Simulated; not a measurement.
Input and command of a calculation (plane waves; scalar-relativistic PAW potentials unless the input names others):

```yaml
crystal:
  lattice:
    - [3.1408770487, 0.0, 0.0]
    - [0.0, 3.1408770487, 0.0]
    - [0.0, 0.0, 4.42383794]
  atoms:
    - { symbol: al, position: [0.5, 0.5, 0.5] }
    - { symbol: Ga, position: [0.0, 0.0, 0.0] }
    - { symbol: "N", position: [0.5, 0.0, 0.7314833681] }
    - { symbol: "N", position: [0.0, 0.5, 0.2685166319] }
basis:
  ecutwfc: 420
kpoints:
  mp_grid: { grid: [8, 8, 6] }
hamiltonian:
  xc: lda
scf:
  occupations: { method: gaussian, width: 0.05 }
  max_iter: 50
output:
  forces: true
  eigenvalues: true
  stress: true
```

```bash
dft run input.yaml --threads 2 --pin off --max-ram 5120MiB --backend cpu --events-out ev --progress --plain --runs-dir out
```

Problem. Will this input run?

Solution. The program refuses it, because of an unknown element (crystal.atoms[0].symbol: "Al" → "al"). With the sound run's settings it is accepted.

Abridged log:
```
Error: YAML parse error: error: line 7 column 17: `al` is not an element symbol (H … Og, case-exact)
 --> <input>:7:17
  |
5 |     - [0.0, 0.0, 4.42383794]
6 |   atoms:
7 |     - { symbol: al, position: [0.5, 0.5, 0.5] }
  |                 ^ `al` is not an element symbol (H … Og, case-exact)
8 |     - { symbol: Ga, position: [0.0, 0.0, 0.0] }
9 |     - { symbol: "N", position: [0.5, 0.0, 0.7314833681] }
  |
```